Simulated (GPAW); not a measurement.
Runs of GPAW 26.7.0 on MgTe. Symmetry: P6_3mc, No. 186, hexagonal system. The conventional cell has a = 4.520 Å, b = 4.520 Å, c = 7.330 Å, α = 90.00°, β = 90.00°, γ = 120.00°. Te (site symmetry 3m) is surrounded by 4 Mg at 2.74 to 2.82 Å. Mg (site symmetry 3m) is surrounded by 4 Te at 2.74 to 2.82 Å. 

```csv
task,level,potentials or basis,band path,band points,gap on the mesh (eV),pressure (GPa),V0 of scaled cells (Å³/atom),B0 (GPa),largest force (eV/Å)
equation of state,LDA,"the program's PAW data sets (release 1.2.1) made for this functional, pw",-,-,-,-,32.32,39,-
band structure,PBE,"GPAW PAW data sets (gpaw-data 1.2.1), pw","GMKGALHA,LM,KH",100,2.57,(c),-,-,0.23
equation of state,PBEsol,"PAW data sets generated in the run's folder for this functional, pw",-,-,-,-,33.42,(b),-
band structure,PBEsol,"PAW data sets generated in the run's folder for this functional, pw","GMKGALHA,LM,KH",100,2.44,(a),-,-,0.23
```

Alike in all rows: no spin polarisation; cell as given; k mesh 5 × 5 × 3; cutoff (eV) 800; smearing fermi-dirac 0.05 eV.

Q: Fill in the values left out.

A: (a) 1.2; (b) 36; (c) 2.4.

Caveats: the cell was scaled at fixed shape and fractional positions, which overstates the stiffness of a crystal with free parameters, most of all of layers and chains (some runs); spin-orbit coupling is left out, which moves the levels of the heavy elements (some runs).

A k mesh can miss the band edges, and the runs leave out spin-orbit coupling on Te.

Wall times with 4 atoms in the input: LDA equation of state, 3.8 min; PBEsol equation of state, 4.2 min; PBEsol band structure, 5.9 min; PBE band structure, 6.5 min. They ran on one thread of Arm Neoverse V2. The times give a sense of scale, and aren't a controlled comparison. The hosts were shared with other jobs, which can slow a run.
